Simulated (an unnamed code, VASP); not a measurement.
## One calculation of C3N4, two programs

```
N C
1.0
     3.45676    0.00000    0.00000
     0.00000    3.45676    0.00000
     0.00000    0.00000    3.45676
N C
4 3
Direct
  0.75431 0.24569 0.24569
  0.24569 0.75431 0.24569
  0.75431 0.75431 0.75431
  0.24569 0.24569 0.75431
  0.00000 0.50000 0.00000
  0.50000 0.00000 0.00000
  0.00000 0.00000 0.50000
```

The cell comes from a database or a generator and needn't be the stable form of this composition.

Alike in both runs: task single point; functional PBE; k mesh 8 × 8 × 8; occupations fermi-dirac, width 0.05 eV; no spin polarisation.

|  | VASP | unnamed code |
| --- | --- | --- |
| version | VASP 6.6.1 | unnamed code |
| potentials or method | VASP PAW PBE potentials, release 64 (N, C) | unnamed-code PAW |
| plane-wave cutoff (eV) | 520 | 420 |
| valence electrons in the cell | 32 | 32 |

```csv
,VASP,unnamed code,unnamed code less VASP
gap on the k mesh at the Fermi level (eV),2.50,2.51,+0.018
least direct gap on the mesh (eV),2.50,2.51,+0.018
pressure (GPa),-0.2,-0.9,-0.71
rms of the force components (eV/Å),0.001,0.003,+0.0027
```

Atom by atom the forces differ by 0.003 eV/Å (rms over components).

Caveats: the pressure holds a Pulay correction of +1.3 GPa for the finite cutoff (unnamed code). A k mesh can miss the band edges.

Time and hardware:

|  | VASP | unnamed code |
| --- | --- | --- |
| wall time | not given | 1.3 s |
| run on | 1 core | 4 threads |
| processor | AMD EPYC 9R45 (Zen 5) | Arm Neoverse V1 |
| launch command | `mpirun -np 1 vasp_std > vasp.out` | `dft run input.yaml --threads 4 --pin off --max-ram 10240MiB --backend cpu --events-out ev --progress --plain --runs-dir out` |

Each run was timed once on a shared host, so it is rough. A time includes anything else that the run computed. The unnamed code was a development build.
